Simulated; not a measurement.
The calculation used DFT, PBE, PAW with the program's default frozen-core files, scalar-relativistic.

Each compound is held at the geometry listed; prototypes and MP cells needn't be known phases (conventional cell, sites, settings):

SrSi: Cmcm, a = 4.83 Å, b = 11.33 Å, c = 4.04 Å, α = 90.00°, β = 90.00°, γ = 90.00°; Sr 4c (0.000 0.360 0.250), Si 4c (0.000 0.066 0.250); COD 1538529, reported; 9×9×10 k mesh, smearing 0.05 eV, no spin
YAl2Si2: P-3m1, a = 4.20 Å, b = 4.20 Å, c = 6.58 Å, α = 90.00°, β = 90.00°, γ = 120.00°; Y 1a (0.000 0.000 0.000), Al 2d (0.333 0.667 0.644), Si 2d (0.333 0.667 0.260); COD 1521447, reported; 9×9×5 k mesh, smearing 0.05 eV, no spin
CaSi: Cmcm, a = 4.59 Å, b = 10.79 Å, c = 3.91 Å, α = 90.00°, β = 90.00°, γ = 90.00°; Ca 4c (0.000 0.360 0.750), Si 4c (0.000 0.070 0.750); COD 1537395, reported; 10×10×11 k mesh, smearing 0.05 eV, no spin
EuAl2Si2: P-3m1, a = 4.18 Å, b = 4.18 Å, c = 7.26 Å, α = 90.00°, β = 90.00°, γ = 120.00°; Eu 1a (0.000 0.000 0.000), Al 2d (0.333 0.667 0.630), Si 2d (0.333 0.667 0.262); COD 1519097, measured; 8×8×4 k mesh, smearing 0.05 eV, cell moment 6.9 μB from parallel starts
ZrSi: Cmcm, a = 3.76 Å, b = 9.92 Å, c = 3.75 Å, α = 90.00°, β = 90.00°, γ = 90.00°; Zr 4c (0.500 0.146 0.250), Si 4c (0.500 0.422 0.250); COD 1530135, reported; 9×9×9 k mesh, smearing 0.08 eV, no spin
BaSi: Cmcm, a = 4.95 Å, b = 11.79 Å, c = 4.02 Å, α = 90.00°, β = 90.00°, γ = 90.00°; Ba 4c (0.500 0.358 0.750), Si 4c (0.500 0.058 0.750); COD 1526652, reported; 7×7×8 k mesh, smearing 0.08 eV, no spin

Where the f shell is localised, expect the real compound to differ from this run without U.

Semilocal functionals give too small gaps and can close them; gaps under 0.4 eV may also close off the mesh.

No spin–orbit coupling, which matters for the heavy atoms here.

The table gives the Bader charge on Si.

```csv
compound,charge,gap
SrSi (Cmcm),-1.22 e,none
YAl2Si2 (P-3m1),?,none
CaSi (Cmcm),-1.27 e,none
EuAl2Si2 (P-3m1),-2.22 e,none
ZrSi (Cmcm),-1.20 e,none
BaSi (Cmcm),?,none
```

Q: What belongs in the row "BaSi (Cmcm)", column "charge"?

A: -1.00 e.

Q: What belongs in the row "YAl2Si2 (P-3m1)", column "charge"?

A: -2.43 e.

Run times: 6 timed runs behind this (inputs of 4 to 5 atoms) needed 31 to 51 s of wall time each (median 46 s), on 1 to 2 threads (processor not recorded). The program was a development build.
